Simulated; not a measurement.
**Polymorphs and borrowed structures of CdIn2Te4**

CdIn2Te4 was placed in 5 structures, taken from a database of computed structures, borrowed from other compounds or built from prototypes, and relaxed with PBEsol and then r2SCAN+rVV10 in a plane-wave code, symmetry kept. Energies are static, from a final single point; gaps are the least over its mesh and special points. Computed values for non-magnetic cells; some structures come from databases, others from prototypes and may be hypothetical.

```tsv
start	ends in	volume (Å³/atom)	energy, r2SCAN+rVV10 (meV/atom)	gap, r2SCAN+rVV10 (eV)	shaken (PBEsol)
TiCr2S4 type (No. 12)	C2/m	32.86	92	0.03	returns (7 atoms)
database cell I-4 (7 atoms)	I-4	35.27	0	1.34	returns (7 atoms)
MgIn2Se4 type (No. 166)	R-3m	34.86	61	0.23	returns (7 atoms)
CaY2Te4 type (No. 10)	P2/m	30.80	129	metal	returns (7 atoms)
SrAl2Te4 type (No. 97)	I422	32.61	236	metal	falls 111 meV
```
Energies count from the lowest cell; the last column tells what a randomly displaced small cell does when relaxed without symmetry, which tests only the distortions that fit it.

Of the symmetric cells the lowest is the one started from database cell I-4 (7 atoms), which ends in I-4 (No. 82), 61 meV an atom below the next (MgIn2Se4 type (No. 166)). Other structures, not tried here, could lie lower.

The falls are PBEsol's, in meV an atom on the shaken cell's own mesh; a cell that falls isn't a minimum, and its place in the table may change once it distorts.

The cells in order of energy (the first three):
- database cell I-4 (7 atoms): I-4, 35.27 Å³ an atom. Cd has 4 Te at 2.83 Å; In has 4 Te at 2.80 Å; In has 4 Te at 2.81 Å; Te has 2 In at 2.80–2.81 Å and 1 Cd at 2.83 Å.
- MgIn2Se4 type (No. 166): R-3m, 34.86 Å³ an atom. Cd has 6 Te at 2.97 Å; In has 4 Te at 2.71–2.87 Å; Te has 3 In at 2.87 Å; Te has 1 In at 2.71 Å and 3 Cd at 2.97 Å.
- TiCr2S4 type (No. 12): C2/m, 32.86 Å³ an atom. Cd is surrounded by 6 Te at 2.95–3.22 Å; In is surrounded by 4 Te at 2.73–2.90 Å; Te is surrounded by 1 In at 2.73 Å and 2 Cd at 2.95 Å; Te is surrounded by 3 In at 2.87–2.90 Å and 1 Cd at 3.22 Å.

The lowest symmetric cell:
```
CELL_PARAMETERS angstrom
-3.14475 3.14475 6.24157
3.14475 -3.14475 6.24157
3.14475 3.14475 -6.24157
ATOMIC_POSITIONS crystal
Cd 0.00000 0.00000 0.00000
In 0.50000 0.50000 0.00000
In 0.25000 0.75000 0.50000
Te 0.41403 0.90968 0.04857
Te 0.09032 0.13889 0.50435
Te 0.63454 0.58597 0.49565
Te 0.86111 0.36546 0.95143
```

Spin-orbit coupling is left out, which matters wherever the heavy atoms make up the band edges.

Wall times with 7 atoms in the input: r2SCAN+rVV10 single point (5 runs), 14 to 77 s each; PBEsol relaxation (10 runs), 11 s to 3.1 min each; r2SCAN+rVV10 relaxation (5 runs), 39 s to 4.8 min each. They ran on 4 threads of various AMD EPYC, Arm Neoverse and Intel Xeon processors. Launch command: `dft run input.yaml --threads 4 --pin off --max-ram 4608MiB --backend cpu --events-out ev --progress --plain --runs-dir out`. The times give a sense of scale, and aren't a controlled comparison. The hosts were shared, so the times are rough. The program was a development build.
